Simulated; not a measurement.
The system is BiClO.

```xyz
6
Lattice="3.8855 0.0000 0.0000 0.0000 3.8855 0.0000 0.0000 0.0000 7.3489" Properties=species:S:1:pos:R:3 pbc="T T T"
Bi    0.0000    1.9428    4.9308
Bi    1.9428    0.0000    2.4181
Cl    1.9428    0.0000    6.2671
Cl    0.0000    1.9428    1.0818
O     1.9428    1.9428    3.6745
O     0.0000    0.0000    3.6745
```

Base run:

| Item | Value |
| --- | --- |
| Program | unnamed code |
| Functional | r2SCAN |
| Potentials or basis | built-in PAW |
| Cutoff | 500 eV |
| Density cutoff | 2000 eV |
| k mesh | 7 × 7 × 4 |
| Occupations | fermi-dirac, width 0.05 eV |
| Spin | no spin polarisation |

Its results: band gap on the k mesh 3.05 eV, indirect (least direct gap 3.47 eV); pressure 1.3 GPa; largest force 0.039 eV/Å.

After a change of settings the same cell gave: band gap on the k mesh 2.74 eV, indirect (least direct gap 3.11 eV); pressure 8.6 GPa; largest force 0.573 eV/Å. Which change was it?
A. functional from r2SCAN to PBEsol; cutoff from 500 eV to 420 eV; density cutoff from 2000 eV to 1680 eV
B. k mesh from 7 × 7 × 4 to 6 × 6 × 4; occupations from fermi-dirac, width 0.05 eV to fixed; potential files from those of the base run to others of the same set
C. functional from r2SCAN to BLYP; cutoff from 500 eV to 420 eV; density cutoff from 2000 eV to 1680 eV
D. functional from r2SCAN to PBEsol; cutoff from 500 eV to 420 eV; density cutoff from 2000 eV to 1680 eV; spin from no spin polarisation to spin-orbit coupling, no magnetisation; potential files from those of the base run to others of the same set

C.

r2SCAN gives the wider gap, since meta-GGAs in the generalised Kohn-Sham scheme recover part of the derivative discontinuity.

Caveats: spin-orbit coupling is left out, which as a rule narrows the gap of such compounds by several tenths of an eV; the PAW data sets come from PBE, with cores solved anew for the run's functional, which leaves a small shift of forces and pressure; the potentials were made for another functional, which shifts forces and pressure (some runs).

Not every run made on this cell is shown here.

Timing: 9 timed runs behind this (inputs of 6 atoms) needed 8.6 s to 4.6 min of wall time each (median 22 s), on 2 threads of various AMD EPYC, Arm Neoverse and Intel Xeon processors, plus one NVIDIA H100 GPU for 2 of the runs. Of these: r2SCAN band structure (2 runs), 8.6 to 11 s each on 2 threads; PBEsol band structure, 17 s on 2 threads; BLYP band structure, 22 s on 2 threads; PBEsol band structure with spin-orbit coupling, 2.2 min on 2 threads; r2SCAN band structure with spin-orbit coupling, 4.6 min on 2 threads. The times give a sense of scale, and aren't a controlled comparison. The hosts were shared with other jobs. The program was a development build.
